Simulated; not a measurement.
Cutoff convergence: ErSi2Ni2

System: ErSi2Ni2, a cell derived from the structure in space group 139 by a strain and random displacements, 5 atoms in the cell.

```
CELL_PARAMETERS angstrom
3.98481 0.01747 0.00702
0.01747 3.96227 -0.00629
-1.99264 -1.99748 4.75593
ATOMIC_POSITIONS crystal
Er 0.41547 0.65120 0.57876
Ni 0.65363 0.39466 0.06398
Ni 0.16048 0.92761 0.06523
Si 0.77024 0.04027 0.31816
Si 0.04380 0.29278 0.83246
```

The calculation used an electronic-structure code, r²SCAN, plane waves, PAW datasets (generated hard set).

k-mesh 3×3×3 Γ-centred; Fermi–Dirac smearing of 0.15 eV; no spin polarisation; no spin–orbit coupling.

| cutoff (eV) | E − E(top) (meV/atom) | pressure at fixed basis (GPa) | corrected pressure (GPa) | rms force change (meV/Å) |
| --- | --- | --- | --- | --- |
| 600 | 4.6 | -1.79 | -1.62 | 1.0 |
| 700 | 1.6 | -1.70 | -1.62 | 0.7 |
| 850 | 0.0 | -1.66 | -1.61 | 0.0 |

Against the 850 eV run, no lower cutoff brings the total energy within 1 meV/atom. Forces lie within 20 meV/Å (rms) from 600 eV on. The pressure at a fixed basis moves by -0.14 GPa at 600 eV.

The k-mesh is coarse, so these values belong to this mesh and can lie far from the converged ones. The open f shell is treated without spin here, so this is a model state and not the ground state. With an open f shell the self-consistent state may not be the lowest one. Potentials made with PBE were used with another functional.
